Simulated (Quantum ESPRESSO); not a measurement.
Here is a Quantum ESPRESSO 7.5 calculation.

pw.in

```
&CONTROL
  calculation = 'scf'
  prefix = 'pwscf'
  outdir = './tmp'
  pseudo_dir = './pseudo'
  tprnfor = .true.
  tstress = .true.
  disk_io = 'nowf'
/
&SYSTEM
  ibrav = 0
  nat = 8
  ntyp = 3
  ecutwfc = 55
  ecutrho = 440
  nbnd = 57
  occupations = 'smearing'
  smearing = 'fd'
  degauss = 0.00367493
/
&ELECTRONS
  conv_thr = 1.6d-09
  electron_maxstep = 120
  mixing_beta = 0.5
/
ATOMIC_SPECIES
Ge    72.6300 ge_pbe_v1.4.uspp.F.UPF
Zn    65.3800 Zn_pbe_v1.uspp.F.UPF
P     30.9738 P.pbe-n-rrkjus_psl.1.0.0.UPF
CELL_PARAMETERS angstrom
  -2.7300000000    2.7300000000    5.3800000000
   2.7300000000   -2.7300000000    5.3800000000
   2.7300000000    2.7300000000   -5.3800000000
ATOMIC_POSITIONS crystal
Ge     0.2491550000    0.7459230000    0.4993200000
Ge     0.5044610000    0.5007810000    0.0023710000
Zn     0.7428780000    0.2527120000    0.5075860000
Zn    -0.0054780000   -0.0056010000   -0.0050150000
P      0.1413330000    0.6242590000    0.0157390000
P      0.8729940000    0.8654770000    0.4915120000
P      0.6084730000    0.1232030000    0.9893620000
P      0.3726430000    0.3752060000    0.4998910000
K_POINTS automatic
7 7 7 0 0 0
```

Potentials or basis: SSSP 1.3 efficiency PBE.

Run with:

```sh
$ OMP_NUM_THREADS=1 mpirun -n 2 pw.x -nk 2 -in pw.in > pw.out
```

Q: What does it give for the band gap on the k mesh?

A: 1.17 eV, indirect (least direct gap 1.34 eV).

Q: Predict the largest force.

A: 0.768 eV/Å.

Q: What does it give for the pressure?

A: 2.1 GPa.

Forces in eV/Å, atoms in the order of the input:
```
Ge   0.050 -0.052  0.018
Ge  -0.253 -0.205 -0.207
Zn  -0.313  0.244  0.527
Zn   0.060  0.001 -0.175
P   -0.059 -0.750 -0.099
P    0.282  0.141  0.143
P    0.054  0.754  0.133
P    0.178 -0.133 -0.341
```

Caveat: an odd mesh through Γ misses points on the zone boundary, where band edges often lie.

Cost: the PBE single point behind this (8 atoms in its input) needed 20 min of wall time on 2 MPI ranks of Arm Neoverse V1. The host was shared, so the time is rough.
